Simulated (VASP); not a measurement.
Here is a VASP 6.6.1 calculation.

INCAR

```
PREC = Accurate
ENCUT = 600
EDIFF = 1E-6
ISMEAR = -1
SIGMA = 0.05
LREAL = F
LASPH = T
NELM = 100
ALGO = Normal
ISIF = 3
LWAVE = F
LCHARG = F
GGA = B5
ALDAX = 1.0
AGGAX = 1.0
AGGAC = 1.0
ALDAC = 0.0
IVDW = 12
VDW_S6 = 1.0
VDW_S8 = 2.6996
VDW_A1 = 0.4298
VDW_A2 = 4.2359
IBRION = 2
NSW = 60
EDIFFG = -0.005
```

The input KPOINTS:

```
Automatic mesh
0
Gamma
  5 5 5
```

File POSCAR:

```
ZrO2
1.0
    5.2600000000      0.0000000000      0.0000000000
    0.0000000000      5.0680000000      0.0000000000
    0.0000000000      0.0000000000      5.0770000000
Zr O
4 8
Direct
    0.5300000000      0.7330000000      0.2500000000
    0.4700000000      0.2670000000      0.7500000000
    0.0300000000      0.2670000000      0.2500000000
    0.9700000000      0.7330000000      0.7500000000
    0.7290000000      0.4630000000      0.5000000000
    0.2710000000      0.5370000000      0.0000000000
    0.2290000000      0.5370000000      0.5000000000
    0.7710000000      0.4630000000      0.0000000000
    0.8610000000      0.9320000000      0.3940000000
    0.1390000000      0.0680000000      0.8940000000
    0.3610000000      0.0680000000      0.3940000000
    0.6390000000      0.9320000000      0.8940000000
```

Potentials or basis: VASP PAW PBE potentials, release 64 (Zr_sv, O).

The run is started by

```sh
$ cat potpaw_PBE.64/Zr_sv/POTCAR potpaw_PBE.64/O/POTCAR > POTCAR
$ mpirun -np 1 vasp_std > vasp.out
```

Estimate the relaxed volume.

11.49 Å³/atom.

Predict the space group after relaxing (to 0.05 Å).

Pca2_1 (No. 29).

Predict the dispersion energy per atom.

-0.576 eV.

Step by step:
| step | energy change (eV) | largest force (eV/Å) | pressure (GPa) | volume (Å³) |
| --- | --- | --- | --- | --- |
| 1 | 0.0000 | 0.2706 | 4.93 | 135.34 |
| 2 | 0.0309 | 0.1696 | -6.45 | 142.26 |
| 3 | -0.0527 | 0.1658 | -0.41 | 138.34 |
| 4 | -0.0527 | 0.1672 | -0.30 | 138.28 |
| 5 | -0.0570 | 0.0847 | 0.10 | 138.08 |
| 6 | -0.0570 | 0.1030 | 0.16 | 138.05 |
| 7 | -0.0584 | 0.0530 | -0.08 | 138.17 |
| 8 | -0.0584 | 0.0534 | -0.06 | 138.16 |
| 9 | -0.0591 | 0.0338 | 0.01 | 138.11 |
| 10 | -0.0593 | 0.0250 | 0.14 | 138.03 |
| 11 | -0.0593 | 0.0216 | 0.11 | 138.05 |
| 12 | -0.0594 | 0.0188 | -0.18 | 138.21 |
| 13 | -0.0594 | 0.0193 | -0.14 | 138.18 |
| 14 | -0.0596 | 0.0179 | -0.13 | 138.17 |
| 15 | -0.0598 | 0.0225 | -0.10 | 138.13 |
| 16 | -0.0599 | 0.0461 | -0.05 | 138.05 |
| 17 | -0.0601 | 0.0315 | -0.02 | 138.01 |
| 18 | -0.0602 | 0.0303 | 0.06 | 137.94 |
| 19 | -0.0603 | 0.0211 | 0.01 | 137.96 |
| 20 | -0.0604 | 0.0099 | -0.05 | 137.99 |
| 21 | -0.0604 | 0.0072 | -0.01 | 137.95 |
| 22 | -0.0604 | 0.0066 | 0.09 | 137.90 |
| 23 | -0.0604 | 0.0070 | 0.07 | 137.92 |
| 24 | -0.0604 | 0.0049 | 0.03 | 137.93 |

Caveat: the PAW data sets were made with another functional, which shifts forces and pressure a little. Zero-point motion and thermal expansion aren't in these numbers.

Run time: the BLYP+D3(BJ) cell relaxation behind this (12 atoms in its input) needed 27 min of wall time on one MPI rank of Intel Xeon 6975P-C (Granite Rapids). The host was shared, so the time is rough.
